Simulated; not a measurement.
The system is ZrTiN2.

```
Zr Ti N
1.0
     1.57391    0.90870    5.11815
    -1.57391    0.90870    5.11815
     0.00000   -1.81740    5.11815
Zr Ti N
1 1 2
Direct
  0.50000 0.50000 0.50000
  0.00000 0.00000 0.00000
  0.25633 0.25633 0.25633
  0.74367 0.74367 0.74367
```

The cell comes from a database or a generator and needn't be the stable form of this composition.

```yaml
Program: an electronic-structure code
Task: single point
Functional: PBEsol
Potentials_or_basis: all-electron LAPW, scalar-relativistic
Cutoff: 327 eV (chosen from the basis error)
Basis_error_allowed: 0.001 eV/atom
k_mesh: 10 × 10 × 10
Occupations: fermi-dirac, width 0.05 eV
Spin: no spin polarisation
```

On this cell: pressure -10.3 GPa; largest force 0.201 eV/Å; band gap on the k mesh none (metal or under the smearing width).

The same run follows on a disturbed copy (atoms moved at random, drawn with an rms of 0.05 Å):

```
Zr Ti N
1.0
     1.57391    0.90870    5.11815
    -1.57391    0.90870    5.11815
     0.00000   -1.81740    5.11815
Zr Ti N
1 1 2
Cartesian
  -0.0397 0.0102 7.7328
  -0.0164 0.0014 -0.0089
  0.0076 0.0289 3.9430
  0.0113 0.0462 11.4700
```

Task: What changes?

Result: The energy (extrapolated to zero smearing) moves by +8.3 meV/atom; pressure -9.4 GPa; largest force 0.728 eV/Å; band gap on the k mesh none (metal or under the smearing width).

Forces on the atoms (eV/Å):
```
Zr   0.511  0.295 -0.427
Ti   0.226  0.260  0.327
N   -0.390 -0.203  0.164
N   -0.347 -0.353 -0.064
```

Stress tensor (GPa, compression positive):
```
-9.09  0.04  0.03
 0.04 -9.61  0.22
 0.03  0.22 -9.49
```

Run times: of two timed runs behind this (PBEsol single point; inputs of 4 atoms), the shorter took 35 s of wall time and the longer 5.1 min, on 2 threads of Arm Neoverse V2. Launch command: `dft run input.yaml --threads 2 --pin off --max-ram 8192MiB --backend cpu --events-out ev --progress --plain --runs-dir out`. The hosts were shared, so the times are rough. The program was a development build.
